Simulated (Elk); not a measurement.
# Sn (Immm) in Elk: equation of state

How stiff is Sn in PBEsol, and what volume does it want? The cell is scaled to several volumes.

All numbers are computed with Elk 11.2.3 (patched build); they aren't measurements. Logs are shortened: lines on timing, memory, paths and dates and some standing lists are left out, and cuts for length are marked.

### 1 The crystal as given

It takes space group Immm (No. 71, orthorhombic). The conventional cell has a = 3.453 Å, b = 3.551 Å, c = 4.677 Å, α = 90.00°, β = 90.00°, γ = 90.00°. Sn (site symmetry mmm) is surrounded by 12 Sn at 3.41 to 3.55 Å.

This isn't the form of Sn at room conditions, which is tetragonal (white tin).

### 2 Equation of state, PBEsol, 26.95 Å³/atom (volume scaled by 0.94)

File elk.in:

```
tasks
  0

xctype
  22

rgkmax
  10.0

gmaxvr
  20.0

lmaxapw
  10

lmaxo
  10

nrmtscf
  1.5

nxlo
  2

lorbcnd
  .true.

nempty
  8

epspot
  1e-06

epsengy
  1e-05

maxscl
  120

stype
  3

swidth
  0.001837466

tforce
  .true.

sppath
  './'

avec
  -3.19608173926 3.28680287201 4.32862053279
  3.19608173926 -3.28680287201 4.32862053279
  3.19608173926 3.28680287201 -4.32862053279

atoms
  1
  'Sn.in'
  1
  0.0000000000 0.0000000000 0.0000000000   0.000 0.000 0.000

ngridk
  11 11 11
```

File Sn.in:

```
 'Sn'                                       : spsymb
 'tin'                                      : spname
  -50.0000                                  : spzn
   216395.0922                              : spmass
  0.282843E-06    2.6000    49.2770    600    : rminsp, rmt, rmaxsp, nrmt
  17                                        : nstsp
   1   0   1   2.00000  T                   : nsp, lsp, ksp, occsp, spcore
   2   0   1   2.00000  T
   2   1   1   2.00000  T
   2   1   2   4.00000  T
   3   0   1   2.00000  T
   3   1   1   2.00000  T
   3   1   2   4.00000  T
   3   2   2   4.00000  T
   3   2   3   6.00000  T
   4   0   1   2.00000  T
   4   1   1   2.00000  F
   4   1   2   4.00000  F
   4   2   2   4.00000  F
   4   2   3   6.00000  F
   5   0   1   2.00000  F
   5   1   1   1.00000  F
   5   1   2   1.00000  F
   1                                        : apword
    0.1500   0  F                           : apwe0, apwdm, apwve
   0                                        : nlx
   5                                        : nlorb
   0   2                                    : lorbl, lorbord
    0.1500   0  F                           : lorbe0, lorbdm, lorbve
    0.1500   1  F
   1   2                                    : lorbl, lorbord
    0.1500   0  F                           : lorbe0, lorbdm, lorbve
    0.1500   1  F
   2   2                                    : lorbl, lorbord
    0.1500   0  F                           : lorbe0, lorbdm, lorbve
    0.1500   1  F
   1   2                                    : lorbl, lorbord
    0.1500   0  F                           : lorbe0, lorbdm, lorbve
   -3.1993   0  T
   2   2                                    : lorbl, lorbord
    0.1500   0  F                           : lorbe0, lorbdm, lorbve
   -0.9327   0  T
```

Potentials or basis: APW+lo converged.

Started as:

```bash
OMP_NUM_THREADS=2 elk
```

INFO.OUT:

```text
┌─────────────────────────┐
│ Elk code version 11.2.3 │
└─────────────────────────┘

All units are atomic (Hartree, Bohr, etc.)

┌─────────────────────────────────────────────────┐
│ Ground-state run starting from atomic densities │
└─────────────────────────────────────────────────┘

Lattice vectors :
  -3.196081739       3.286802872       4.328620533
   3.196081739      -3.286802872       4.328620533
   3.196081739       3.286802872      -4.328620533

Reciprocal lattice vectors :
  0.6156633635E-17  0.9558202229      0.7257722477
  0.9829512853     -0.6754693108E-17  0.7257722477
  0.9829512853      0.9558202229     -0.2244231205E-16

Unit cell volume      :    181.8867413
Brillouin zone volume :    1.363761931

Muffin-tin inner radius fraction :   0.1000000000E-01

Nuclei treated as point charges

Species : 1 (Sn)
 parameters loaded from : Sn.in
 name : tin
 nuclear charge    :   -50.00000000
 electronic charge :    50.00000000
 atomic mass :    216395.0922
 muffin-tin radius :    2.600000000
 number of radial points in muffin-tin :    897
 inner part over the whole radius :   0.9999503718E-02
 number on inner part of muffin-tin    :    646
 approximate nuclear radius :   0.8828114845E-04
 number of mesh points to nuclear radius :    336
 atomic positions (lattice), magnetic fields (Cartesian) :
  1 :   0.00000000  0.00000000  0.00000000    0.00000000  0.00000000  0.00000000

Total number of atoms per unit cell :    1
Total muffin-tin volume :    73.62217664
 ratio of muffin-tin to unit cell volume :   0.4047693423

Spin treatment :
 spin-unpolarised

Number of Bravais lattice symmetries :    8
Number of crystal symmetries         :    8
Crystal has inversion symmetry
Real symmetric eigensolver will be used

k-point grid :     11    11    11
k-point offset :    0.000000000       0.000000000       0.000000000
k-point set is reduced with full crystal symmetry group
Total number of k-points :      216

Muffin-tin radius times maximum |G+k| :    10.00000000
 using average radius
Maximum |G+k| for APW functions       :    3.846153846
Maximum (1/2)|G+k|²                   :    7.396449704
Maximum |G| for potential and density :    20.00000000
Constant for pseudocharge density :   13
 order of it for each species :   20
 order of it for pair densities of each species (exact exchange by exxq0 0: 24) :   19
Radial integration step length :    1

G-vector grid sizes :     42    42    42
Number of G-vectors :    24535

Maximum angular momentum used for
 APW functions            :   10
 outer part of muffin-tin :   10
 inner part of muffin-tin :    2

Total nuclear charge    :   -50.00000000
Total core charge       :    30.00000000
Total valence charge    :    20.00000000
Total excess charge     :    0.000000000
Total electronic charge :    50.00000000

Effective Wigner radius, rₛ :   0.9540712510

Number of empty states         :      8
Total number of valence states :     19
Total number of core states    :     30

Conduction state local-orbitals added automatically
Third-order local-orbitals added for an l without core states : F
Total number of local-orbitals :    154

Exchange-correlation functional :     22     0     0
 PBEsol, Phys. Rev. Lett. 100, 136406 (2008)
 gradient requirement :    1
 generalised gradient approximation (GGA)

Smearing type :    3
[... 16 lines left out ...]

Energies :
 Fermi                       :     0.13706540439832
 sum of occupied eigenvalues :     -3732.9158837949
 electron kinetic            :      6500.4112178030
 core electron kinetic       :      6264.0886871676
 Coulomb                     :     -12514.503197625
 Coulomb potential           :     -10016.648336974
 nuclear-nuclear             :     -637.14449284181
 electron-nuclear            :     -13750.738812659
 Madelung                    :     -7506.1790291384
 xc potential                :     -216.67876462399
 exchange                    :     -159.47261843218
 correlation                 :     -3.0512107749217
 electron entropic           :    -0.15445631373100E-03
 total energy                :     -6176.6159634858

Density of states at Fermi energy :    13.78949461
 (states/Hartree/unit cell)

Estimated indirect band gap :   0.3099704523E-02
 from k-point 80 to k-point 162
Estimated direct band gap   :   0.2328481500E-01
 at k-point 147

Charges :
 core                        :    30.00000000
 valence                     :    20.00000000
 interstitial                :    1.973944325
 muffin-tins (core leakage)
  species : 1 (Sn)
   atom 1                    :    48.02605568     (  0.6749603601E-04)
 total in muffin-tins        :    48.02605568
 total calculated charge     :    49.99993252
 total charge                :    50.00000000
 error                       :   0.6747644173E-04

┌─────────────────┐
│ Loop number : 2 │
└─────────────────┘

Energies :
 Fermi                       :     0.13808500256450
 sum of occupied eigenvalues :     -3732.8871268451
 electron kinetic            :      6500.3814386260
 core electron kinetic       :      6264.0595717011
 Coulomb                     :     -12514.523646328
 Coulomb potential           :     -10016.639560906
 nuclear-nuclear             :     -637.14449284181
 electron-nuclear            :     -13750.787191831
 Madelung                    :     -7506.2038658752
 xc potential                :     -216.62900456501
 exchange                    :     -159.47367266401
 correlation                 :     -3.0512215442834
 electron entropic           :    -0.15429298375865E-03
 total energy                :     -6176.6672562035

Density of states at Fermi energy :    13.77247901
 (states/Hartree/unit cell)

Estimated indirect band gap :   0.3098357541E-02
 from k-point 80 to k-point 162
Estimated direct band gap   :   0.2328975055E-01
 at k-point 147

Charges :
 core                        :    30.00000000
 valence                     :    20.00000000
 interstitial                :    1.973562281
 muffin-tins (core leakage)
  species : 1 (Sn)
   atom 1                    :    48.02643772     (  0.6746361172E-04)
 total in muffin-tins        :    48.02643772
 total calculated charge     :    49.99993256
 total charge                :    50.00000000
 error                       :   0.6744472273E-04

RMS change in Kohn-Sham potential (target) :   0.5651691091E-01 (  0.1000000000E-05)
Absolute change in total energy (target)   :   0.5129271774E-01 (  0.1000000000E-04)

[... 12 loops left out; their totals and residuals stand in TOTENERGY.OUT and RMSDVS.OUT ...]

┌──────────────────┐
│ Loop number : 15 │
└──────────────────┘

Energies :
 Fermi                       :     0.25709675530790
 sum of occupied eigenvalues :     -3728.1166389061
 electron kinetic            :      6501.6405054023
 core electron kinetic       :      6264.2768693793
 Coulomb                     :     -12515.413808435
 Coulomb potential           :     -10016.009041331
 nuclear-nuclear             :     -637.14449284181
 electron-nuclear            :     -13753.065006997
 Madelung                    :     -7507.4092877693
 xc potential                :     -213.74810297725
 exchange                    :     -159.52490041831
 correlation                 :     -3.0516953897832
 electron entropic           :    -0.14298208627360E-03
 total energy                :     -6176.3500418228

Density of states at Fermi energy :    12.61783875
 (states/Hartree/unit cell)

Estimated indirect band gap :   0.3119241318E-02
 from k-point 80 to k-point 112
Estimated direct band gap   :   0.2358669422E-01
 at k-point 147

Charges :
 core                        :    30.00000000
 valence                     :    20.00000000
 interstitial                :    1.946198432
 muffin-tins (core leakage)
  species : 1 (Sn)
   atom 1                    :    48.05380157     (  0.6546884115E-04)
 total in muffin-tins        :    48.05380157
 total calculated charge     :    49.99993448
 total charge                :    50.00000000
 error                       :   0.6551528014E-04

RMS change in Kohn-Sham potential (target) :   0.4353541265E-08 (  0.1000000000E-05)
Absolute change in total energy (target)   :   0.7395114153E-05 (  0.1000000000E-04)

Convergence targets achieved

┌──────────────────┐
│ Loop number : 16 │
└──────────────────┘

Energies :
 Fermi                       :     0.25709675602299
 sum of occupied eigenvalues :     -3728.1166389137
 electron kinetic            :      6501.6405053978
 core electron kinetic       :      6264.2768694015
 Coulomb                     :     -12515.413808439
 Coulomb potential           :     -10016.009041313
 nuclear-nuclear             :     -637.14449284181
 electron-nuclear            :     -13753.065007012
 Madelung                    :     -7507.4092877830
 xc potential                :     -213.74810299880
 exchange                    :     -159.52490041870
 correlation                 :     -3.0516953897497
 electron entropic           :    -0.14298208494578E-03
 total energy                :     -6176.3500418320

Density of states at Fermi energy :    12.61783861
 (states/Hartree/unit cell)

Estimated indirect band gap :   0.3119241250E-02
 from k-point 80 to k-point 112
Estimated direct band gap   :   0.2358669404E-01
 at k-point 147

Charges :
 core                        :    30.00000000
 valence                     :    20.00000000
 interstitial                :    1.946198429
 muffin-tins (core leakage)
  species : 1 (Sn)
   atom 1                    :    48.05380157     (  0.6546884067E-04)
 total in muffin-tins        :    48.05380157
 total calculated charge     :    49.99993448
 total charge                :    50.00000000
 error                       :   0.6551527963E-04

┌──────────────────────────────┐
│ Self-consistent loop stopped │
└──────────────────────────────┘

Wrote STATE.OUT

Warning : forces can be off the total's slope at a low rgkmax or by a GGA

Forces :
 species :    1 (Sn)
  atom :    1
   Hellmann-Feynman          :     0.00000000    0.00000000    0.00000000
   IBS                       :     0.00000000    0.00000000    0.00000000
   total force               :     0.00000000    0.00000000    0.00000000
   total magnitude           :     0.00000000
```

Run time: 66 s. Hardware: 2 threads of Arm Neoverse V2, shared host; peak memory 0.16 GiB.

What came out:

- Free energy: -168067.0466 eV
- Band gap on the k mesh: none (metal or under the smearing width)
- Density of states at the Fermi level: 0.46 states/eV per cell

[end of part 1 of 2]
